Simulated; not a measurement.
The system is GdB2.

```
Gd B
1.0
     3.30203    0.00000    0.00000
    -1.65102    2.85964    0.00000
     0.00000    0.00000    3.94602
Gd B
1 2
Direct
  0.00000 0.00000 0.00000
  0.33333 0.66667 0.50000
  0.66667 0.33333 0.50000
```

The cell comes from a database or a generator and needn't be the stable form of this composition.

Base run:

```yaml
Program: an electronic-structure code
Functional: PBE
Potentials_or_basis: built-in PAW
Cutoff: "420 eV (not typed: the program's choice for these potentials)"
k_mesh: 9 × 9 × 7
Occupations: fermi-dirac, width 0.05 eV
Spin: no spin polarisation
```

Its results: band gap on the k mesh none (metal or under the smearing width); pressure -9.0 GPa.

The run is repeated on the same cell with these changes: spin from no spin polarisation to collinear spin, random start. What comes out?

Band gap on the k mesh none (metal or under the smearing width); pressure -0.4 GPa; net moment -7.21 μB per cell; site moments Gd -6.97; B +0.01 μB.

Caveats: without U or exact exchange the f levels are misplaced, which can shift volumes; spin-orbit coupling is left out, which moves the levels of the heavy elements (some runs); a cell with one magnetic atom can't hold antiferromagnetic order, which such compounds often take (some runs).

Time and hardware: of two timed runs behind this (PBE single point; inputs of 3 atoms), the shorter took 1.2 s of wall time and the longer 3 s, on 2 threads of Arm Neoverse V2. Launch command: `dft run input.yaml --threads 2 --pin off --max-ram 5632MiB --backend cpu --events-out ev --progress --plain --runs-dir out`. The hosts were shared, and the program was a development build.
